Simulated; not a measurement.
# VO2 (P1): convergence with smearing width

Aim: find how far smearing width must go before the results for VO2 settle, at PBE. This setting moves, with any that are tied to it; all else stays.

Everything below comes from runs of the program. Logs are shortened: lines on timing, memory, paths and dates and some standing lists are left out, and cuts for length are marked.

**1. The cell of the first run**

The typed cell holds 3 atoms: a = 2.943 Å, b = 2.943 Å, c = 5.048 Å, α = 105.22°, β = 105.22°, γ = 62.81°.

The cell comes from a database or a generator and needn't be the stable form of this composition.

The cell isn't the ideal one: atoms moved at random, drawn with an rms of 0.05 Å.

**2. With smearing width 0.3 eV**

Input file input.yaml:

```yaml
crystal:
  lattice:
    - [2.512075, -1.533597, 0.0]
    - [2.512075, 1.533597, 0.0]
    - [-1.552908, 0.0, 4.803229]
  atoms:
    - { symbol: V, position: [-0.019391, 0.006504, 0.006183], spin: 2.0 }
    - { symbol: O, position: [0.251145, 0.269626, 0.794799] }
    - { symbol: O, position: [0.747619, 0.737994, 0.197512] }
hamiltonian:
  xc: pbe
  pseudopotentials: { kind: paw }
magnetization:
  spin_polarized: true
kpoints:
  mp_grid: { grid: [7, 7, 4] }
scf:
  occupations: { method: methfessel_paxton, width: 0.3 }
output:
  forces: true
  stress: true
  eigenvalues: true
```

Potentials or basis: built-in PAW.

On the command line:

```sh
$ dft run input.yaml --threads 2 --pin off --max-ram 5632MiB --backend cpu --events-out ev --progress --plain --runs-dir out
```

The log of the run:

```text
Warning: RAYON_NUM_THREADS=2 ignored (pool sized by the plan → 2); use --threads N
Engine: dft, x86_64-unknown-linux-gnu
Pseudopotentials: kind: paw
Pseudopotential: V, paw, valence charge 13, recommended cutoff 420 eV (normal), V.paw
Pseudopotential: O, paw, valence charge 6, recommended cutoff 420 eV (normal), O.paw
Functional definition: PBE
  parameter kappa = 0.804
  parameter beta = 0.06672455060314922
  exchange = pbe_x(kappa = kappa, mu = beta*pi^2/3)
  correlation = pbe_c(beta = beta)
Crystal: 3 atoms, lattice volume = 37.009 Å³
Basis set: ecut = 420 eV, 715 PW (Γ), exchange–correlation on 40×40×72 points (8 copies of the dense FFT grid, shifted against one another)
Bands: 18, of which v1, the nominal top of the filled ones, is band 13 counted from 1 (12 counted from 0)
Symmetry: 1 space group operations
Space group: P1 (ITA 1), of the structure as read, at distance tolerance 3.3e-5 Å
Magnetic group: BNS 1.1 (UNI 1), of the structure as read, at distance tolerance 3.3e-5 Å
k-points: 99 of 196 (time reversal used)
Non-local potential: V, projectors of the file, l = 0: 3, l = 1: 2, l = 2: 3, l = 3: 1
Non-local potential: O, projectors of the file, l = 0: 2, l = 1: 2, l = 2: 1
PAW form: soft (Blöchl's): semilocal exchange-correlation on the pseudo side does not see the compensation charge
PAW one-centre angular grid: V, 590 points (default); XC on 64 Gauss nodes
PAW one-centre angular grid: O, 110 points (default); XC on 64 Gauss nodes
Initial density: superposition of atomic densities (chi_scale 0.1, normalization cell, long waves kept (reshape's long-wave potential 0.08 eV rms))
Starting moments: Σ|m| = 2 μB on 1 of 3 sites
Initial wavefunctions: pseudopotential atomic-orbital guess
Functional: x = pbe(κ = 0.804, μ = 0.2195149727645171), c = pbe(β = 0.06672455060314922)
SCF iter   1: F=—  HF=-4049.329449 eV  |F-HF|=—  |Δ(HF+E_count)|=         —  Δρ=5.06e-2 (↑3.73e-2 ↓5.06e-2)  dr2=1.34e0  dr2_m=4.48e-1  M=0.999 μB ∫|m|=1.216 μB  β_m=0.30  ethr=3.10e-3  ⟨swp⟩=5.3  Hψ=15590  notcnv=0
Mixer restart at iter 1: flushing history
preconditioner: auto → none  [metal: Δε(μ)=0.003 eV  Ē_g=10.966 eV  σ=0.300 eV  W_gap=0.01  n_scr=8 (ndim 8)  ℏωp=25.2 eV  f_vac=0.082  D(μ)=2.18/eV (n_scr^D=26)  sad-step TF]
SCF iter   2: F=—  HF=-4049.082206 eV  |F-HF|=—  |Δ(HF+E_count)|=   2.47e-1  Δρ=3.83e-2 (↑2.61e-2 ↓3.83e-2)  dr2=1.03e0  dr2_m=2.21e-1  M=0.999 μB ∫|m|=1.227 μB  β_m=0.65  ethr=3.10e-3  ⟨swp⟩=1.0  Hψ=5148  notcnv=0
[... 11 lines left out ...]
SCF iter  12: F=—  HF=-4048.786518 eV  |F-HF|=—  |Δ(HF+E_count)|=   1.81e-3  S|Δr|=    0.00e0  Δρ=5.25e-4 (↑5.25e-4 ↓2.90e-4)  dr2=1.61e-4  dr2_m=2.40e-5  M=1.003 μB ∫|m|=1.190 μB  β_m=0.53  ethr=4.83e-8  ⟨swp⟩=3.7  Hψ=9699  notcnv=0  defer=1
SCF iter  13: F=—  HF=-4048.786579 eV  |F-HF|=—  |Δ(HF+E_count)|=   6.12e-5  S|Δr|=    0.00e0  Δρ=4.75e-4 (↑4.75e-4 ↓4.29e-4)  dr2=3.17e-4  dr2_m=6.91e-6  M=1.003 μB ∫|m|=1.191 μB  β_m=0.38  ethr=4.83e-8  ⟨swp⟩=2.9  Hψ=6988  notcnv=0  defer=1
SCF iter  14: F=—  HF=-4048.786543 eV  |F-HF|=—  |Δ(HF+E_count)|=   3.60e-5  S|Δr|=    0.00e0  Δρ=1.10e-4 (↑1.10e-4 ↓9.50e-5)  dr2=5.73e-6  dr2_m=2.10e-6  M=1.003 μB ∫|m|=1.190 μB  β_m=0.54  ethr=4.83e-8  ⟨swp⟩=2.6  Hψ=6562  notcnv=0  defer=1
SCF iter  15: F=—  HF=-4048.786546 eV  |F-HF|=—  |Δ(HF+E_count)|=   2.92e-6  S|Δr|=    0.00e0  Δρ=3.43e-5 (↑3.37e-5 ↓3.43e-5)  dr2=1.30e-7  dr2_m=3.29e-7  M=1.003 μB ∫|m|=1.190 μB  β_m=0.70  ethr=2.29e-8  ⟨swp⟩=2.8  Hψ=6201  notcnv=0  defer=1
SCF iter  16: F=—  HF=-4048.786546 eV  |F-HF|=—  |Δ(HF+E_count)|=   3.75e-7  S|Δr|=    0.00e0  Δρ=1.01e-5 (↑1.01e-5 ↓5.87e-6)  dr2=1.34e-8  dr2_m=1.85e-8  M=1.003 μB ∫|m|=1.190 μB  β_m=0.73  ethr=4.00e-10  ⟨swp⟩=5.5  Hψ=14806  notcnv=0
SCF iter  17: F=-4048.786546 eV  HF=-4048.786546 eV  |F-HF|=6.64e-11  |Δ(HF+E_count)|=   9.83e-9  S|Δr|=    0.00e0  Δρ=3.38e-6 (↑3.38e-6 ↓2.58e-6)  dr2=1.36e-9  dr2_m=2.51e-9  M=1.003 μB ∫|m|=1.190 μB  ethr=5.36e-11  ⟨swp⟩=3.5  Hψ=9901  notcnv=0
SCF 1 converged in 17 iterations: F = -4048.786546 eV  dr2 = 1.36e-9
this state was not tested for a lower state beside it, because cold or Methfessel-Paxton smearing, or corrected tetrahedra, fill the levels in a way that the test cannot read (fill_not_monotonic; see scf.lower_state_search)
SCF converged after 17 iterations
Magnetization: 1.0028 μB (13.0014 up, 11.9986 down)
Absolute magnetization: 1.1899 μB (∫|ρ↑−ρ↓|, with the PAW one-centre terms)
Spin contamination: 0.0138 ħ² per cell (⟨S²⟩ above its minimum at these occupations)
Per-site moments (μB) at R_I (Å): [(0.7882704187400087, 0.746103927048286), (-0.0335123278938025, 0.8058092294438634), (-0.04853692912640933, 0.746103927048286)]
Free energy (F): -4048.786546 eV
Harris-Foulkes:  -4048.786546 eV  (|F-HF|=6.64e-11)
Internal energy: -4048.797412 eV  (E = F + TS)
E sigma→0 (E₀):  -4048.789263 eV
Entropy (-TS):   0.010866 eV (3.622 meV/atom)
Fermi energy:    7.495076 eV
Step filling:    the computed levels leave a gap of 0.0023 eV = 0.0 smearing widths at the electron count; against every level under it full and every level over it empty, smearing changes F+E_penalty+E_count by +2.267 meV and its σ→0 estimate by -0.450 meV
--- Per-component energies (eV) ---
  E_band       = -306.096267
  E_kinetic    = 681.614004
  E_local      = -2531.268750  (includes V_loc(G=0)·N_el)
  E_nonlocal   = 46.413053
  E_hartree    = 1056.368571
  E_xc         = -276.797576
  E_vxc        = -351.955423  (∫ρ·V_xc dr)
  E_paw        = -1425.486627  (= ΣΔE_a)
  E_vpaw       = -263.642788  (= ΣTr[D̂ρ^β])
  E_aug_tail   = 0.005101  (compensation charges beyond the density's cutoff)
  E_ewald      = -1599.645187
  E_smearing   = 0.010866  (= −TS)
  E_closure    = 0.000000  (closes the sum)
  Σ components = -4048.786546   (vs F -4048.786546, Δ=0.00e0)
--- Forces (eV/Å), atoms counted from 1 ---
  atom   1  V      0.06048330     0.16316219    -1.10796140
  atom   2  O      0.39426454    -0.24007213     0.91049638
  atom   3  O     -0.45474144     0.07690925     0.19745078
  max |Σ_I F_I| component: 1.42e-5 eV/Å
--- Stress (GPa, compression-positive) ---
       -5.789440      -0.062635      -3.458635
       -0.062624     -10.545508       1.337705
       -3.458627       1.337741      -2.359952
  P = ⅓ Tr σ = -6.2316 GPa (-62.316 kbar)
--- Band table (eV; the first three rows and the last of 198) ---
  k-point 0 ↑: bands = ["-58.5930", "-32.4463", "-32.2527", "-32.2343", "-12.1900", "-10.2078", "1.2895", "1.5585", "1.6796", "5.2071", "5.3208", "5.4568", "6.8196", "7.0876", "8.5867", "10.9012", "11.3503", "13.3152"]
  k-point 1 ↑: bands = ["-58.5930", "-32.4465", "-32.2528", "-32.2343", "-12.1506", "-10.2693", "1.5411", "1.5799", "1.6979", "4.9505", "5.1965", "5.3248", "6.8171", "7.0870", "8.6011", "10.9083", "11.3763", "13.9678"]
  k-point 2 ↑: bands = ["-58.5930", "-32.4466", "-32.2529", "-32.2343", "-12.1087", "-10.3330", "1.5715", "1.6785", "1.9379", "4.4256", "5.1779", "5.3040", "6.8161", "7.0870", "8.6024", "10.9152", "11.3960", "15.1290"]
  k-point 98 ↓: bands = ["-57.4685", "-31.8751", "-31.2605", "-30.9190", "-11.2163", "-10.4761", "1.1320", "1.9991", "2.8441", "3.6829", "4.0156", "4.9004", "8.4550", "8.8941", "9.1942", "10.7770", "11.6083", "18.3840"]
```

It took 24 s on 2 threads of Intel Xeon at 2.50GHz (Skylake/Cascade Lake), shared host; peak memory 0.44 GiB.

What came out:

```yaml
Free_energy: -4048.7865 eV
Pressure: -6.2 GPa
Largest_force: 1.122 eV/Å
Band_gap_on_the_k_mesh: none (metal or under the smearing width)
Net_moment: 1.00 μB per cell
Absolute_moment: 1.19 μB per cell
Site_moments: V +0.79; O -0.03, -0.05 μB
```

**3. With smearing width 0.2 eV**

input.yaml, as its differences from that of step 2:

```diff
@@ -17,3 +17,3 @@
 scf:
-  occupations: { method: methfessel_paxton, width: 0.3 }
+  occupations: { method: methfessel_paxton, width: 0.2 }
 output:
```

Potentials or basis: built-in PAW.

On the command line:

```sh
$ dft run input.yaml --threads 2 --pin off --max-ram 5632MiB --backend cpu --events-out ev --progress --plain --runs-dir out
```

Wall time 24 s (2 threads of Intel Xeon at 2.50GHz (Skylake/Cascade Lake), shared host); peak memory 0.45 GiB.

Results:

* Free energy: -4048.7892 eV
* Pressure: -6.2 GPa
* Largest force: 1.103 eV/Å
* Band gap on the k mesh: none (metal or under the smearing width)
* Net moment: 1.00 μB per cell
* Absolute moment: 1.19 μB per cell
* Site moments: V +0.79; O -0.03, -0.05 μB

**4. With smearing width 0.15 eV**

input.yaml, as its differences from that of step 3:

```diff
@@ -17,3 +17,3 @@
 scf:
-  occupations: { method: methfessel_paxton, width: 0.2 }
+  occupations: { method: methfessel_paxton, width: 0.15 }
 output:
```

On the command line:

```sh
$ dft run input.yaml --threads 2 --pin off --max-ram 5632MiB --backend cpu --events-out ev --progress --plain --runs-dir out
```

It took 21 s on 2 threads of Intel Xeon at 2.50GHz (Skylake/Cascade Lake), shared host; peak memory 0.45 GiB.

Results:

```yaml
Free_energy: -4048.7896 eV
Pressure: -6.2 GPa
Largest_force: 1.103 eV/Å
Band_gap_on_the_k_mesh: none (metal or under the smearing width)
Net_moment: 1.00 μB per cell
Absolute_moment: 1.19 μB per cell
Site_moments: V +0.79; O -0.03, -0.05 μB
```

**5. With smearing width 0.1 eV**

input.yaml, as its differences from that of step 4:

```diff
@@ -17,3 +17,3 @@
 scf:
-  occupations: { method: methfessel_paxton, width: 0.15 }
+  occupations: { method: methfessel_paxton, width: 0.1 }
 output:
```

On the command line:

```sh
$ dft run input.yaml --threads 2 --pin off --max-ram 5632MiB --backend cpu --events-out ev --progress --plain --runs-dir out
```

It took 23 s on 2 threads of Intel Xeon at 2.50GHz (Skylake/Cascade Lake), shared host; peak memory 0.45 GiB.

Results:

| Item | Value |
| --- | --- |
| Free energy | -4048.7897 eV |
| Pressure | -6.1 GPa |
| Largest force | 1.106 eV/Å |
| Band gap on the k mesh | none (metal or under the smearing width) |
| Net moment | 1.00 μB per cell |
| Absolute moment | 1.19 μB per cell |
| Site moments | V +0.79; O -0.03, -0.05 μB |

**6. With smearing width 0.05 eV**

input.yaml, as its differences from that of step 5:

```diff
@@ -17,3 +17,3 @@
 scf:
-  occupations: { method: methfessel_paxton, width: 0.1 }
+  occupations: { method: methfessel_paxton, width: 0.05 }
 output:
```

Potentials or basis: built-in PAW.

On the command line:

```sh
$ dft run input.yaml --threads 2 --pin off --max-ram 5632MiB --backend cpu --events-out ev --progress --plain --runs-dir out
```

Wall time 24 s (2 threads of Intel Xeon at 2.50GHz (Skylake/Cascade Lake), shared host); peak memory 0.44 GiB.

The run converged. Its results:

```yaml
Free_energy: -4048.7893 eV
Pressure: -6.1 GPa
Largest_force: 1.105 eV/Å
Band_gap_on_the_k_mesh: none (metal or under the smearing width)
Net_moment: 1.00 μB per cell
Absolute_moment: 1.19 μB per cell
Site_moments: V +0.79; O -0.03, -0.05 μB
```

**7. With smearing width 0.025 eV**

input.yaml, as its differences from that of step 6:

```diff
@@ -17,3 +17,3 @@
 scf:
-  occupations: { method: methfessel_paxton, width: 0.05 }
+  occupations: { method: methfessel_paxton, width: 0.025 }
 output:
```

On the command line:

```sh
$ dft run input.yaml --threads 2 --pin off --max-ram 5632MiB --backend cpu --events-out ev --progress --plain --runs-dir out
```

It took 25 s on 2 threads of Intel Xeon at 2.50GHz (Skylake/Cascade Lake), shared host; peak memory 0.44 GiB.

It converged, with:

| Property | Result |
| --- | --- |
| Free energy | -4048.7892 eV |
| Pressure | -6.1 GPa |
| Largest force | 1.105 eV/Å |
| Band gap on the k mesh | none (metal or under the smearing width) |
| Net moment | 1.00 μB per cell |
| Absolute moment | 1.19 μB per cell |
| Site moments | V +0.79; O -0.03, -0.05 μB |

**8. With smearing width 0.01 eV**

input.yaml, as its differences from that of step 7:

```diff
@@ -17,3 +17,3 @@
 scf:
-  occupations: { method: methfessel_paxton, width: 0.025 }
+  occupations: { method: methfessel_paxton, width: 0.01 }
 output:
```

On the command line:

```sh
$ dft run input.yaml --threads 2 --pin off --max-ram 5632MiB --backend cpu --events-out ev --progress --plain --runs-dir out
```

It took 25 s on 2 threads of Intel Xeon at 2.50GHz (Skylake/Cascade Lake), shared host; peak memory 0.44 GiB.

The run converged. Its results:

| Property | Result |
| --- | --- |
| Free energy | -4048.7892 eV |
| Pressure | -6.1 GPa |
| Largest force | 1.104 eV/Å |
| Band gap on the k mesh | none (metal or under the smearing width) |
| Net moment | 1.00 μB per cell |
| Absolute moment | 1.19 μB per cell |
| Site moments | V +0.79; O -0.03, -0.05 μB |

**9. With smearing width 0.005 eV**

input.yaml, as its differences from that of step 8:

```diff
@@ -17,3 +17,3 @@
 scf:
-  occupations: { method: methfessel_paxton, width: 0.01 }
+  occupations: { method: methfessel_paxton, width: 0.005 }
 output:
```

Potentials or basis: built-in PAW.

On the command line:

```sh
$ dft run input.yaml --threads 2 --pin off --max-ram 5632MiB --backend cpu --events-out ev --progress --plain --runs-dir out
```

Wall time 21 s (2 threads of Intel Xeon at 2.50GHz (Skylake/Cascade Lake), shared host); peak memory 0.45 GiB.

Results (log left out):

```yaml
Free_energy: -4048.7892 eV
Pressure: -6.1 GPa
Largest_force: 1.104 eV/Å
Band_gap_on_the_k_mesh: none (metal or under the smearing width)
Net_moment: 1.00 μB per cell
Absolute_moment: 1.19 μB per cell
Site_moments: V +0.79; O -0.03, -0.05 μB
```

**10. Summary**

```csv
smearing width,"energy less the tightest run, at zero smearing (meV/atom)",pressure (GPa),largest force (eV/Å),SCF cycles,CPU time (s),peak memory (GiB)
0.3 eV,-0.01,-6.23,1.122,17,43,0.44
0.2 eV,-0.23,-6.18,1.103,17,43,0.45
0.15 eV,-0.19,-6.16,1.103,16,38,0.45
0.1 eV,-0.13,-6.15,1.106,16,41,0.45
0.05 eV,0.01,-6.12,1.105,16,41,0.44
0.025 eV,0.02,-6.08,1.105,17,45,0.44
0.01 eV,0.00,-6.07,1.104,17,47,0.44
0.005 eV,0.00,-6.07,1.104,15,38,0.45
```

Against the tightest run, the energy stays within 1 meV/atom from 0.3 eV on; the pressure stays within 0.1 GPa from 0.15 eV on; the largest force stays within 0.005 eV/Å from 0.2 eV on. Narrower smearing needs a denser k mesh, so at a fixed mesh the narrowest width isn't the most accurate. The tightest run that finished is the yardstick and may itself not be fully converged.

Caveats: semilocal functionals often make such compounds metallic where correlation or magnetic order opens a gap, which also shifts bond lengths.
